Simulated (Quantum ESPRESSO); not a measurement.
# CdCl2: equation of state with LDA

CdCl2:

```
Cd Cl
1.0
     1.92500    1.11140    5.82000
    -1.92500    1.11140    5.82000
     0.00000   -2.22280    5.82000
Cd Cl
1 2
Direct
  0.00000 0.00000 0.00000
  0.75000 0.75000 0.75000
  0.25000 0.25000 0.25000
```

| Item | Value |
| --- | --- |
| Program | Quantum ESPRESSO 7.5 |
| Task | equation of state |
| Functional | LDA |
| Potentials or basis | GBRV 1.5 LDA |
| Cutoff | 612 eV |
| Density cutoff | 4898 eV |
| k mesh | 8 × 8 × 8 |
| Occupations | fermi-dirac, width 0.05 eV |
| Spin | no spin polarisation |

```yaml
Equilibrium_volume: "23.36 Å³/atom (rough: see the caveat)"
Bulk_modulus_at_fixed_shape_and_positions: 61 GPa (rough)
```

Energy against volume, from the lowest point:
| volume (Å³/atom) | energy (meV/atom) |
| --- | --- |
| 23.409 | 0.00 |
| 23.907 | 2.34 |
| 24.405 | 8.17 |
| 24.903 | 17.10 |
| 25.401 | 28.76 |
| 25.899 | 42.82 |
| 26.397 | 59.00 |

All runs of the series together: 7.4 min on 2 threads of Arm Neoverse V2 (shared host).

Caveat: the minimum lies near or beyond the end of the volumes run; the cell was scaled at fixed shape and fractional positions, which overstates the stiffness of a crystal with free parameters, most of all of layers and chains.
